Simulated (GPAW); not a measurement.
Here is a GPAW 26.7.0 calculation.

Contents of run.py:

```python
from ase import Atoms
from ase.filters import FrechetCellFilter
from ase.io import write
from ase.optimize import BFGS
from gpaw import GPAW, PW, setup_paths

setup_paths.insert(0, '.')

atoms = Atoms(['In', 'P'],
              cell=[[0.0, 2.9305, 2.9305],
                    [2.9305, 0.0, 2.9305],
                    [2.9305, 2.9305, 0.0]],
              scaled_positions=[[0.0, 0.0, 0.0],
                                [0.75, 0.75, 0.75]],
              pbc=True)

calc = GPAW(mode=PW(600),
            xc='PBEsol',
            kpts={'size': (8, 8, 8), 'gamma': True},
            occupations={'name': 'fermi-dirac', 'width': 0.05},
            nbands=18,
            convergence={'density': 1e-05, 'forces': 0.0001},
            maxiter=150,
            txt='gpaw.txt')
atoms.calc = calc
opt = BFGS(FrechetCellFilter(atoms), trajectory='relax.traj', logfile='-')
done = opt.run(fmax=0.02, steps=60)
calc.write('gs.gpw')
write('result.traj', atoms)
print('Converged:', done)
print('Cell:', atoms.cell.cellpar().round(4))
print('Volume:', round(atoms.get_volume(), 4))
print(atoms.get_scaled_positions().round(5))
```

Potentials or basis: PAW data sets generated in the run's folder for this functional, pw.

Launch:

```sh
$ gpaw-setup -f PBEsol In P
$ OMP_NUM_THREADS=1 python run.py
```

Problem. What does it give for the relaxed volume?

Solution. 25.30 Å³/atom.

Problem. What does it give for the space group after relaxing (to 0.05 Å)?

Solution. F-43m (No. 216).

Problem. What does it give for the relaxed cell?

Solution. a = 4.152 Å, b = 4.152 Å, c = 4.152 Å, α = 60.00°, β = 60.00°, γ = 60.00°.

Final structure:
```
CELL_PARAMETERS angstrom
0.00000 2.93566 2.93566
2.93566 0.00000 2.93566
2.93566 2.93566 0.00000
ATOMIC_POSITIONS crystal
In 0.00000 0.00000 0.00000
P 0.75000 0.75000 0.75000
```

Caveat: the real-space grid changes only in steps as the cell moves. Zero-point motion and thermal expansion aren't in these numbers.

Run time: the PBEsol cell relaxation behind this (2 atoms in its input) needed 43 s of wall time on one thread of Intel Xeon Platinum 8488C (Sapphire Rapids). The host was shared, so the time is rough.
